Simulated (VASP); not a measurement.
Here is a VASP 6.6.1 calculation.

Contents of INCAR:

```
SYSTEM = K2S
ALGO = Normal
EDIFF = 1E-7
ENCUT = 520
GGA = PS
ISIF = 2
ISMEAR = 0
LASPH = .True.
LCHARG = .False.
LREAL = .False.
LWAVE = .False.
NBANDS = 19
NELM = 60
PREC = Accurate
SIGMA = 0.02
```

The input KPOINTS:

```
k-points
0
Gamma
  6 6 6
  0 0 0
```

Contents of POSCAR:

```
K2S
1.0
    0.0000000000      3.7069394613      3.7069394613
    3.7069394613      0.0000000000      3.7069394613
    3.7069394613      3.7069394613      0.0000000000
K S
2 1
Cartesian
    1.8534697306      1.8534697306      1.8534697306
    5.5604091920      5.5604091920      5.5604091920
    0.0000000000      0.0000000000      0.0000000000
```

Potentials or basis: VASP PAW PBE potentials, release 64 (K_sv, S).

Run with:

```sh
$ cat potpaw_PBE.64/K_sv/POTCAR potpaw_PBE.64/S/POTCAR > POTCAR
$ mpirun -np 1 vasp_std > vasp.out
```

(1) Estimate the band gap on the k mesh.

(2) Estimate the pressure.

Results:

(1) 2.27 eV, indirect (least direct gap 2.47 eV).

(2) -0.5 GPa.

Caveat: the PAW data sets were made with another functional, which shifts forces and pressure a little.

Run time: the PBEsol single point behind this (3 atoms in its input) needed 30 s (wall time) on one MPI rank of Intel Xeon Platinum 8559C (Emerald Rapids). The host was shared, so the time is rough.
